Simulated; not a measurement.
**GaAs: an alloy series on one sublattice**

GaAs, F-43m, a = 5.746 Å. The program: PBE, PAW, 420 eV, Γ-centred 6×6×6 mesh on 12 atoms, Gaussian smearing 0.01 eV; no spin polarisation. P replaces As on a share x of its sites in ordered cells of 12 atoms, relaxed within their symmetry; both ends keep this structure. The mixing energy is per mixed site over the two ends.

| x | mixing energy (meV/site) | V (Å³/atom) |
| --- | --- | --- |
| 0.000 | 0.0 | 23.713 |
| 0.167 | 7.0 | 23.198 |
| 0.333 | ? | ? |
| 0.500 | 21.6 | 22.251 |
| 0.667 | 9.5 | 21.753 |
| 1.000 | 0.0 | 20.859 |

Problem. Fit the regular-solution form ΔH = Ω x(1 − x), and V = the straight line between the end volumes + b x(1 − x), to the other rows and predict the missing row.

Solution. With w = x(1 − x): x = 0.167, w = 0.1391, ΔH/w = 50, excess volume -0.038; x = 0.500, w = 0.2500, ΔH/w = 86, excess volume -0.035; x = 0.667, w = 0.2221, ΔH/w = 43, excess volume -0.056. Least squares through zero (Σ w·y / Σ w²) gives Ω = 64.67 meV and b = -0.2029 Å³. ΔH/w isn't constant, so Ω is only an average. At face value a random solution would unmix below Ω/2k_B = 380 K. At x = 0.333, w = 0.2221: ΔH = 14.4 meV/site and V = 22.718 Å³/atom (computed 22.702). The run gave 10.2 meV/site, so the fit is 4.2 meV/site too high, within the rms miss on the fitted rows (4.4 meV/site): the form describes this series only roughly.

1 further run of this set didn't finish or converge.

Cost: 6 runs of about 74 core-minutes in all, on Arm Neoverse V1 (shared hosts).